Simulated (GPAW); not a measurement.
Crystal: ZrTiN2.

```xyz
4
Lattice="3.1587 0.0000 0.0000 0.0000 3.1587 0.0000 0.0000 0.0000 4.4597" Properties=species:S:1:pos:R:3 pbc="T T T"
Zr    0.0000    0.0000    0.0000
Ti    1.5794    1.5794    2.2298
N     1.5794    1.5794    0.0000
N     0.0000    0.0000    2.2298
```

The cell comes from a database or a generator and needn't be the stable form of this composition.

```yaml
Program: GPAW 26.7.0
Task: relaxation of cell and atoms
Functional: LDA
Potentials_or_basis: the program's PAW data sets (release 1.2.1) made for this functional
Cutoff: 800 eV
Basis: pw
k_mesh: 6 × 6 × 5
Occupations: fermi-dirac, width 0.05 eV
Spin: no spin polarisation
Hubbard_terms: Ti d U = 5 eV, Zr d U = 5 eV
```

At the start: pressure -5.5 GPa; volume 11.12 Å³/atom.

Task: How do energy, volume and symmetry change on relaxing?

Result: Over 6 steps the energy falls by 3.9 meV/atom and the volume is 10.90 Å³/atom (-2.0 %); space group P4/mmm (No. 123, to 0.05 Å).

The path:
```tsv
step	energy change (eV)	largest force (eV/Å)	pressure (GPa)	volume (Å³)
1	0.0000	0.0000	-5.50	44.50
2	-0.0056	0.0000	-4.46	44.32
3	-0.0146	0.0000	0.36	43.52
4	-0.0148	0.0000	0.21	43.54
5	-0.0156	0.0000	-0.13	43.60
6	-0.0156	0.0000	-0.08	43.59
```

Final structure:
```
CELL_PARAMETERS angstrom
3.14575 0.00000 0.00000
0.00000 3.14575 0.00000
0.00000 0.00000 4.40515
ATOMIC_POSITIONS crystal
Zr 0.00000 0.00000 0.00000
Ti 0.50000 0.50000 0.50000
N 0.50000 0.50000 0.00000
N 0.00000 0.00000 0.50000
```

Caveat: the real-space grid changes only in steps as the cell moves; U without spin polarisation on a metal has little footing.

The LDA+U cell relaxation behind this (4 atoms in its input) took 2.8 min (wall time) on one thread of AMD EPYC 7R43 (Zen 3). The host was shared with other jobs.
